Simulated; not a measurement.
Band table of InTe

```xyz
2
Lattice="0.0000 2.9230 2.9230 2.9230 0.0000 2.9230 2.9230 2.9230 0.0000" Properties=species:S:1:pos:R:3 pbc="T T T"
In    0.0000    0.0000    0.0000
Te    2.9230    2.9230    2.9230
```

Atoms are numbered in the order listed.

The geometry is COD entry 1537681, unchecked; take it as a test cell. The listed cell was then made from it by scaling, straining or moving an atom.

Spin–orbit coupling is left out, though it moves levels of the heavy atoms by tenths of an eV or more.

The calculation used DFT, PBEsol, all-electron LAPW, scalar-relativistic.

Sampling and basis: a Γ-centred 10×10×10 k mesh, Fermi–Dirac smearing of 0.03 eV, basis error target 0.5 meV/atom, no spin polarisation.

Path points, in fractions of the reciprocal vectors: Γ (0.000, 0.000, 0.000), X (0.500, 0.000, 0.500), U (0.625, 0.250, 0.625), K (0.375, 0.375, 0.750), L (0.500, 0.500, 0.500), W (0.500, 0.250, 0.750). Levels in eV from the Fermi level; bands 14 to 25, counted from the lowest band of the run. The gap is zero.

```
# k(1/Å) point b14 b15 b16 b17 b18 b19 b20 b21 b22 b23 b24 b25
0.000 Γ -15.13 -15.13 -15.09 -15.09 -15.09 -14.04 -2.11 -2.11 -2.11 -1.65 5.23 5.23
0.215 - -15.15 -15.13 -15.09 -15.09 -15.09 -13.89 -3.50 -2.36 -2.36 0.07 3.56 4.34
0.430 - -15.23 -15.12 -15.10 -15.07 -15.07 -13.42 -4.70 -2.95 -2.95 0.16 3.10 3.32
0.645 - -15.36 -15.11 -15.11 -15.04 -15.04 -12.66 -5.58 -3.58 -3.58 -2.11 2.59 5.58
0.860 - -15.48 -15.12 -15.10 -15.02 -15.02 -11.80 -6.25 -4.02 -4.02 -3.80 2.15 7.12
1.075 X -15.52 -15.13 -15.10 -15.02 -15.02 -11.36 -6.61 -4.39 -4.18 -4.18 2.00 7.61
1.151 - -15.51 -15.13 -15.10 -15.02 -15.02 -11.36 -6.59 -4.86 -4.15 -3.71 2.08 7.43
1.227 - -15.50 -15.12 -15.10 -15.02 -15.02 -11.37 -6.52 -5.41 -4.07 -3.17 2.32 6.97
1.303 - -15.48 -15.12 -15.11 -15.03 -15.02 -11.38 -6.42 -5.93 -3.94 -2.67 2.70 6.37
1.379 - -15.46 -15.13 -15.11 -15.03 -15.02 -11.42 -6.39 -6.27 -3.75 -2.21 3.20 5.72
1.455 U -15.43 -15.14 -15.10 -15.04 -15.03 -11.48 -6.77 -6.08 -3.52 -1.78 3.75 5.07
1.586 - -15.41 -15.15 -15.10 -15.05 -15.02 -11.53 -6.94 -5.82 -3.89 -1.00 3.65 4.49
1.718 - -15.39 -15.16 -15.08 -15.07 -15.02 -11.56 -7.04 -5.36 -4.54 0.13 2.47 4.98
1.850 - -15.39 -15.16 -15.08 -15.07 -15.02 -11.56 -7.04 -5.36 -4.54 0.13 2.47 4.98
1.981 - -15.41 -15.15 -15.10 -15.05 -15.02 -11.53 -6.94 -5.82 -3.89 -1.00 3.65 4.49
2.113 K -15.43 -15.14 -15.10 -15.04 -15.03 -11.48 -6.77 -6.08 -3.52 -1.78 3.75 5.07
2.341 - -15.32 -15.17 -15.08 -15.07 -15.04 -11.93 -7.25 -5.31 -2.62 -0.58 3.28 3.90
2.569 - -15.23 -15.18 -15.09 -15.07 -15.06 -12.68 -6.74 -4.30 -1.72 0.75 2.20 2.72
2.797 - -15.17 -15.16 -15.09 -15.07 -15.07 -13.40 -5.51 -3.24 -1.56 1.46 2.35 2.58
3.025 - -15.14 -15.13 -15.09 -15.09 -15.08 -13.88 -3.82 -2.41 -1.93 -0.02 4.11 4.17
3.253 Γ -15.13 -15.13 -15.09 -15.09 -15.09 -14.04 -2.11 -2.11 -2.11 -1.65 5.23 5.23
3.439 - -15.13 -15.13 -15.09 -15.09 -15.09 -13.93 -3.55 -2.09 -2.09 -0.39 4.36 4.65
3.625 - -15.15 -15.15 -15.09 -15.08 -15.08 -13.62 -5.18 -2.03 -2.03 0.59 3.51 3.51
3.811 - -15.17 -15.17 -15.10 -15.06 -15.06 -13.15 -6.66 -1.92 -1.92 0.88 2.49 2.49
3.998 - -15.19 -15.19 -15.10 -15.05 -15.05 -12.65 -7.80 -1.79 -1.79 0.82 1.78 1.78
4.184 L -15.20 -15.20 -15.10 -15.04 -15.04 -12.40 -8.25 -1.73 -1.73 0.77 1.52 1.52
4.336 - -15.22 -15.19 -15.10 -15.05 -15.04 -12.32 -8.17 -2.44 -2.02 0.83 1.18 2.06
4.488 - -15.28 -15.18 -15.09 -15.06 -15.04 -12.08 -7.91 -3.61 -2.84 0.40 1.52 3.56
4.640 - -15.35 -15.17 -15.08 -15.07 -15.03 -11.78 -7.48 -4.64 -3.92 0.35 1.89 5.02
4.792 - -15.40 -15.16 -15.08 -15.07 -15.02 -11.51 -6.90 -5.36 -4.97 0.42 2.28 5.25
4.944 W -15.42 -15.15 -15.08 -15.08 -15.02 -11.39 -6.41 -5.62 -5.62 0.47 2.47 5.05
5.051 - -15.43 -15.14 -15.09 -15.06 -15.02 -11.39 -6.32 -5.95 -5.24 -0.20 3.20 4.10
5.159 - -15.46 -15.13 -15.11 -15.04 -15.02 -11.38 -6.23 -6.06 -4.86 -1.30 3.27 4.50
5.266 - -15.49 -15.12 -15.11 -15.03 -15.02 -11.37 -6.44 -5.63 -4.52 -2.39 2.60 5.86
5.374 - -15.51 -15.13 -15.10 -15.02 -15.02 -11.36 -6.57 -5.04 -4.27 -3.39 2.16 7.05
5.481 X -15.52 -15.13 -15.10 -15.02 -15.02 -11.36 -6.61 -4.39 -4.18 -4.18 2.00 7.61
```

The run behind this (2 atoms in its input) needed 8.9 s of wall time on one thread of Intel Xeon 6975P-C (Granite Rapids), with a peak memory of 0.4 GiB. The command was `dft run input.yaml --threads 1 --pin off --max-ram 3072MiB --backend cpu --events-out ev --progress --plain --runs-dir out`. The host was shared with other jobs. The program was a development build.
